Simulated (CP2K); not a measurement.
An input for CP2K 2026.2 (YbS):

ybs_eos.inp

```
&GLOBAL
  PROJECT ybs_eos
  RUN_TYPE ENERGY_FORCE
  PRINT_LEVEL LOW
&END GLOBAL
&FORCE_EVAL
  METHOD QS
  STRESS_TENSOR ANALYTICAL
  &DFT
    BASIS_SET_FILE_NAME BASIS_MOLOPT_UCL
    BASIS_SET_FILE_NAME BASIS_MOLOPT_UZH
    POTENTIAL_FILE_NAME GTH_POTENTIALS
    UKS T
    MULTIPLICITY 3
    WFN_RESTART_FILE_NAME previous-RESTART.kp
    &MGRID
      CUTOFF 450
      REL_CUTOFF 60
      NGRIDS 5
    &END MGRID
    &QS
      METHOD GPW
      EPS_DEFAULT 1.0E-9
    &END QS
    &KPOINTS
      SCHEME MONKHORST-PACK 8 8 8
      GAMMA_CENTERED T
      SYMMETRY T
      SYMMETRY_BACKEND SPGLIB
    &END KPOINTS
    &SCF
      SCF_GUESS RESTART
      EPS_SCF 1.0E-6
      MAX_SCF 150
      ADDED_MOS 15 17
      CHOLESKY OFF
      EPS_EIGVAL 1.0E-7
      &DIAGONALIZATION ON
        ALGORITHM STANDARD
      &END DIAGONALIZATION
      &MIXING ON
        METHOD PULAY_MIXING
        ALPHA 0.4
        BETA 1.5
        NBUFFER 6
      &END MIXING
      &SMEAR ON
        METHOD FERMI_DIRAC
        ELECTRONIC_TEMPERATURE [K] 580.226
      &END SMEAR
    &END SCF
    &XC
      &XC_FUNCTIONAL
        &LDA_X
        &END LDA_X
        &LDA_C_PW
        &END LDA_C_PW
      &END XC_FUNCTIONAL
    &END XC
    &PRINT
      &KPOINTS ON
      &END KPOINTS
      &MULLIKEN ON
      &END MULLIKEN
      &MO ON
        ENERGIES T
        OCCUPATION_NUMBERS T
        &EACH
          QS_SCF 0
        &END EACH
        ADD_LAST NUMERIC
      &END MO
    &END PRINT
  &END DFT
  &SUBSYS
    &CELL
      A 3.9873031421 0.0000000000 0.0000000000
      B 1.9936515710 3.4531058136 0.0000000000
      C 1.9936515710 1.1510352712 3.2556193826
      PERIODIC XYZ
    &END CELL
    &COORD
      Yb  3.9873031421 2.3020705424 1.6278096913
      S   0.0000000000 0.0000000000 0.0000000000
    &END COORD
    &KIND Yb
      BASIS_SET DZVP-MOLOPT-SR-GTH-q24
      POTENTIAL GTH-PADE-q24
      MAGNETIZATION 1.0
    &END KIND
    &KIND S
      BASIS_SET DZVP-MOLOPT-PBE-GTH-q6
      POTENTIAL GTH-PADE-q6
    &END KIND
    &PRINT
      &ATOMIC_COORDINATES ON
      &END ATOMIC_COORDINATES
      &CELL ON
      &END CELL
    &END PRINT
  &END SUBSYS
  &PRINT
    &FORCES ON
    &END FORCES
    &STRESS_TENSOR ON
    &END STRESS_TENSOR
  &END PRINT
&END FORCE_EVAL
```

Potentials or basis: GTH_POTENTIALS Yb GTH-PADE-q24, S GTH-PADE-q6; DZVP-MOLOPT-SR-GTH, DZVP-MOLOPT-PBE-GTH basis.

Run with:

```bash
$ OMP_NUM_THREADS=4 cp2k.psmp -i ybs_eos.inp -o ybs_eos.out
```

What does the program do with it?

The run stopped without a result. It printed:

ybs_eos.out:

```text

 CP2K| version string:                                       CP2K version 2026.2
 CP2K| Input file name                                               ybs_eos.inp

 GLOBAL| Force Environment number                                              1
 GLOBAL| Basis set file name                                    BASIS_MOLOPT_UCL
 GLOBAL| Potential file name                                      GTH_POTENTIALS
 GLOBAL| MM Potential file name                                     MM_POTENTIAL
 GLOBAL| Coordinate file name                                      __STD_INPUT__
 GLOBAL| Method name                                                        CP2K
[... 36 lines left out ...]
 *******************************************************************************
 *   ___                                                                       *
 *  /   \                                                                      *
 * [ABORT]                                                                     *
 *  \___/        Magnetization value cannot be imposed for this atom type      *
 *    |                                                                        *
 *  O/|                                                                        *
 * /| |                                                                        *
 * / \                                                    qs_kind_types.F:3524 *
 *******************************************************************************

 ===== Routine Calling Stack =====

            1 CP2K
```

Run time: the LDA single point behind this (2 atoms in its input) lasted 0.99 s of wall time on 4 threads of Intel Xeon Platinum 8375C (Ice Lake). The host was shared with other jobs, which can slow a run.
